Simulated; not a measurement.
## CsBr: the effect of functional

Crystal: CsBr.

```
CELL_PARAMETERS angstrom
4.26716 0.00000 0.00000
0.00000 4.26716 0.00000
0.00000 0.00000 4.26716
ATOMIC_POSITIONS crystal
Cs 0.00000 0.00000 0.00000
Br 0.50000 0.50000 0.50000
```

The cell comes from a database or a generator and needn't be the stable form of this composition.

The cell isn't the ideal one: volume scaled by 0.96.

Alike in all runs:

| Property | Result |
| --- | --- |
| Program | unnamed code |
| Task | single point |
| Potentials or basis | all-electron LAPW, scalar-relativistic |
| Basis error allowed | 0.001 eV/atom |
| k mesh | 6 × 6 × 6 |
| Occupations | fermi-dirac, width 0.05 eV |
| Spin | no spin polarisation |

```tsv
functional	cutoff	gap on the mesh (eV)	pressure (GPa)
LDA	102 eV (chosen from the basis error)	4.18	-1.5
PBEsol	102 eV (chosen from the basis error)	4.38	-0.3
r2SCAN	103 eV (chosen from the basis error)	?	?
```

Q: What does the run with functional r2SCAN give?

A: gap on the mesh 5.36 eV; pressure 0.7 GPa.

Caveats: spin-orbit coupling is left out, which moves the levels of the heavy elements.

A k mesh can miss the band edges.

Runs at the PBE level aren't shown here.

Wall-clock times with 2 atoms in the input: LDA single point, 4.2 s; PBEsol single point, 4.9 s; r2SCAN single point, 7.2 s. They ran on one thread of Intel Xeon at 2.7 GHz. The times give a sense of scale, and aren't a controlled comparison. The hosts were shared with other jobs. The program was a development build.
